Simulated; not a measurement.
Working through a scan of one input key of ThTe, space group Pm-3m

Computed with an electronic-structure code through its Python package.

Notebook, run cell by cell (the value of a cell's last expression is shown):

**Cell 1**
```python
import dft as az
import numpy as np
```

**Cell 2**
```python
vectors = np.array([
    [3.838, 0.0, 0.0],
    [0.0, 3.838, 0.0],
    [0.0, 0.0, 3.838],
])
system = (
    az.Lattice.of(vectors)
    .atom("Th", (0.5, 0.5, 0.5))
    .atom("Te", (0.0, 0.0, 0.0))
)

len(system.resolved().sites)
```
Output:
```text
2
```

**Cell 3**
```python
model = (
    system.calculation()
    .occupations("fermi_dirac", width=0.1)
    .kpoints(6)  # the mesh must be finer for metals
    .functional(az.Functional.R2SCAN)
    .band_table()
)
typed = model.input()
rows = []
for value in [0.1, 0.3, 0.6]:
    edited = typed.set(az.key.scf.mixing.beta, value)
    r = az.Session.from_dict(edited).plan().execute().report
    rows.append((value, r["free_energy_ev"], r["n_iterations"], len(r["eigenvalues_ev"][0]) if "eigenvalues_ev" in r else 0))
print("          beta            F eV      iterations    bands listed")
for row in rows:
    print(f"{str(row[0]):>14s}  {row[1]:14.5f}  {row[2]:14d}  {row[3]:14d}")
```
Output:
```text
DeckWarning: basis.ecutwfc = 500 eV, auto-derived from the records' recommended cutoffs: set by Th (their level for a meta-GGA)
          beta            F eV      iterations    bands listed
           0.1    -20241.92401               9              18
           0.3    -20241.92401               7              18
           0.6    -20241.92401               7              18
```

Total energies depend on the potentials; only differences at equal settings carry meaning. A total without «per atom» is that of the cell as typed. The mesh is modest for a metal, so energies can be off by several to tens of meV an atom and pressures by half a GPa or more; differences at equal mesh fare better. Spin-orbit coupling, which matters for elements this heavy, is left out. The structure is a deposited one; some such entries were measured under pressure or heat, so a shift against it needn't be the functional's error alone. Warnings are shown shortened and without file and line. It ran for 5.5 s on 1 thread of Intel(R) Xeon(R) 6975P-C (Granite Rapids), on a shared host, peak memory 0.51 GiB.

(Lines on the test bed's own set-up are left out of the output.)
